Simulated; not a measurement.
# WBr6: the band gap up the ladder of functionals

One table from this session's results is given with a row withheld; the runs are named, their logs left out.

Program: an electronic-structure code. PAW datasets, plane waves. (Simulation; spin polarisation is off.)

## The system as given

The cell was relaxed beforehand with r2SCAN+rVV10.

Space group R-3 (No. 148), trigonal; a = 6.383 Å, c = 17.501 Å in the conventional setting, 29.40 Å³ an atom. Near W stand 6 Br at 2.46 Å; near Br stand 1 W at 2.46 Å.

The structure in full:

```cif
data_structure
_symmetry_space_group_name_H-M 'R-3:H'
_symmetry_Int_Tables_number 148
_cell_length_a 6.3828
_cell_length_b 6.3828
_cell_length_c 17.5010
_cell_angle_alpha 90.000
_cell_angle_beta 90.000
_cell_angle_gamma 120.000
_cell_volume 617.46
loop_
_atom_site_label
_atom_site_type_symbol
_atom_site_symmetry_multiplicity
_atom_site_Wyckoff_symbol
_atom_site_fract_x
_atom_site_fract_y
_atom_site_fract_z
_atom_site_occupancy
W1 W 3 a 0.00000 0.00000 0.00000 1
Br1 Br 18 f 0.98299 0.33684 0.25237 1
```

The first run:

The input, input.yaml:

```yaml
crystal:
  lattice:
    - [3.1913847568, 1.8425468484, 5.8336557081]
    - [-3.1913847568, 1.8425468484, 5.8336557081]
    - [0.0, -3.6850936968, 5.8336557081]
  atoms:
    - { symbol: W, position: [0.0, 0.0, 0.0] }
    - { symbol: Br, position: [0.2353644482, 0.6062195194, 0.9155346796] }
    - { symbol: Br, position: [0.9155346796, 0.2353644482, 0.6062195194] }
    - { symbol: Br, position: [0.6062195194, 0.9155346796, 0.2353644482] }
    - { symbol: Br, position: [0.7646355518, 0.3937804806, 0.0844653204] }
    - { symbol: Br, position: [0.0844653204, 0.7646355518, 0.3937804806] }
    - { symbol: Br, position: [0.3937804806, 0.0844653204, 0.7646355518] }
kpoints:
  mp_grid: { grid: [6, 6, 6] }
  band_path:
    path:
      - [[0.0, 0.0, 0.0], [-0.5, -0.5, -0.5], [-0.5, -0.2331731877014, -0.7668268122986]]
      - [[-0.2331731877014, 0.2331731877014, -0.5], [7.872564726032e-17, 8.04665433891e-18, -0.5], [0.0, 0.0, 0.0], [6.350499120654e-17, 0.3665865938507, -0.3665865938507]]
      - [[-0.3665865938507, -5.458568424359e-17, -0.6334134061493], [-0.5, 6.763292248988e-17, -0.5], [0.0, 0.0, 0.0]]
    npoints: 10
hamiltonian:
  xc: pbe
scf:
  occupations: { method: fermi_dirac, width: 0.02 }
  n_extra_bands: 5
output:
  forces: true
  stress: true
  eigenvalues: true
  write_density: true
  write_potential: true
  elf: true
  volumetric_format: npy
```

Started as:

```sh
$ dft run input.yaml --threads 4 --pin off --max-ram 5529MiB --backend cpu --events-out ev --progress --plain --runs-dir out
```

Among the steps run: PBE bands along the symmetry lines; Single point with r2SCAN; HSE06; PBE+SOC at the same geometry; PBE0 at the same geometry.

One of the session's tables, all rows but one given; the rest of the session is left out.

```
  level  gap (eV)
    PBE      0.80
 r2SCAN         ?
  HSE06      1.45
PBE+SOC      0.59
   PBE0      2.10
```

Estimate the missing values for r2SCAN.

The run gave: gap (eV): 0.97. In the column «gap (eV)» it lies between PBE (0.80) and HSE06 (1.45).

Meshes: PBE 6×6×6, r2SCAN 6×6×6, HSE06 4×4×4, PBE+SOC 6×6×6, PBE0 4×4×4

Against HSE06, PBE is short by 0.65 eV, at 55 % of it, and r2SCAN 67 %. PBE0 lies 0.65 eV above HSE06, which differs from it by screening the long-range exchange.

Limits of these values: Warnings in the runs' records: stress scf threshold loose, stress exchange threshold loose.

Cost: 5 timed runs behind this (inputs of 7 atoms) needed 10 s to 3.1 min of wall time each (median 51 s), on 4 threads of Arm Neoverse V1. Among them: PBE band structure, 10 s; r2SCAN single point, 15 s; HSE06 single point, 3 min; PBE0 single point, 3.1 min. This isn't a like-for-like benchmark. The hosts were shared, so the times are rough. The program was a development build.
